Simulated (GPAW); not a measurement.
## SnS2 (Berndtite-2T): equation of state with PBE

The system is SnS2 (Berndtite-2T).

```
CELL_PARAMETERS angstrom
3.63900 0.00000 0.00000
-1.81950 3.15147 0.00000
0.00000 0.00000 5.86800
ATOMIC_POSITIONS crystal
Sn 0.00000 0.00000 0.00000
S 0.66667 0.33333 0.75000
S 0.33333 0.66667 0.25000
```

```yaml
Program: GPAW 26.7.0
Task: equation of state
Functional: PBE
Potentials_or_basis: GPAW PAW data sets (gpaw-data 1.2.1)
Cutoff: 600 eV
Basis: pw
k_mesh: 8 × 8 × 5
Occupations: fermi-dirac, width 0.05 eV
Spin: no spin polarisation
Maxiter: 150
Eos_scales: "[0.94, 0.96, 0.98, 1.0, 1.02, 1.04, 1.06]"
```

```yaml
Equilibrium_volume: 23.58 Å³/atom
Bulk_modulus_at_fixed_shape_and_positions: 72 GPa
Pressure_derivative_of_the_bulk_modulus: 4.7
```

Energy against volume, from the lowest point:
```csv
volume (Å³/atom),energy (meV/atom)
21.086,73.09
21.535,47.05
21.983,27.39
22.432,13.40
22.880,4.52
23.329,0.21
23.778,0.00
```

It took 3.6 min on 1 thread of AMD EPYC 7R13 Processor (Zen 3) (shared host), peak memory 0.35 GiB.

Caveat: the cell was scaled at fixed shape and fractional positions, which overstates the stiffness of a crystal with free parameters, most of all of layers and chains; this functional lacks dispersion, which binds the layers, so the pressure and a relaxed spacing across them are unreliable.
